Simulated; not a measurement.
Runs of the program on ScGa3. It takes space group Pm-3m (No. 221, cubic). Conventional cell: a = 4.095 Å, b = 4.095 Å, c = 4.095 Å, α = 90.00°, β = 90.00°, γ = 90.00°. Ga (site symmetry 4/mmm) has 8 Ga at 2.90 Å and 4 Sc at 2.90 Å as nearest neighbours. Around Sc (site symmetry m-3m) lie 12 Ga at 2.90 Å.

| task | level | spin | cell | k mesh | cutoff (eV) | smearing | points for each segment of the path | gap on the mesh (eV) | pressure (GPa) | relaxed volume (Å³/atom) |
| --- | --- | --- | --- | --- | --- | --- | --- | --- | --- | --- |
| relaxation of cell and atoms | PBE+D4 | off | relaxed | 7 × 7 × 7 | 420 | fermi-dirac 0.05 eV | - | none | 0.0 | 16.50 |
| single point | PBE | off | as given | 7 × 7 × 7 | 420 | gaussian 0.015 eV | - | none | 1.2 | - |
| relaxation of cell and atoms | PBEsol+D3(BJ) | off | relaxed | 7 × 7 × 7 | 420 | fermi-dirac 0.05 eV | - | none | 0.0 | 15.78 |
| band structure | r2SCAN | SOC, no magnetisation | as given | 5 × 5 × 5 | 500 | fermi-dirac 0.05 eV | 14 | none | (a) | - |
| single point | PBE | off | as given | 7 × 7 × 7 | 420 | gaussian 0.013 eV | - | none | 1.2 | - |
| single point | PBE | off | as given | 7 × 7 × 7 | 420 | gaussian 0.014 eV | - | none | 1.2 | - |

Alike in all rows: potentials or basis built-in PAW.

Task: Fill in the values left out.

Result: (a) -1.5.

Caveats: the plane-wave basis is chosen anew once the cell has moved, so the energies of steps on either side of that aren't comparable (some runs); pairwise dispersion overbinds metals, which lowers pressure and volume (some runs); the PAW data sets come from PBE, with cores solved anew for the run's functional, which leaves a small shift of forces and pressure (some runs).

A k mesh can miss the band edges, and rows without SOC leave out spin-orbit coupling on Ga.

A gap of «none» marks a metal or a gap under the smearing width.

Wall times with 4 atoms in the input: PBE single point (3 runs), 2.2 to 3.2 s each; PBE+D4 cell relaxation, 18 s; PBEsol+D3(BJ) cell relaxation, 18 s; r2SCAN band structure with spin-orbit coupling, 2.2 min. They ran on one thread of Intel Xeon at 2.3 GHz. Launch command: `dft run input.yaml --threads 1 --pin off --max-ram 3584MiB --backend cpu --events-out ev --progress --plain --runs-dir out`. This isn't a like-for-like benchmark. The hosts were shared with other jobs. The program was a development build.
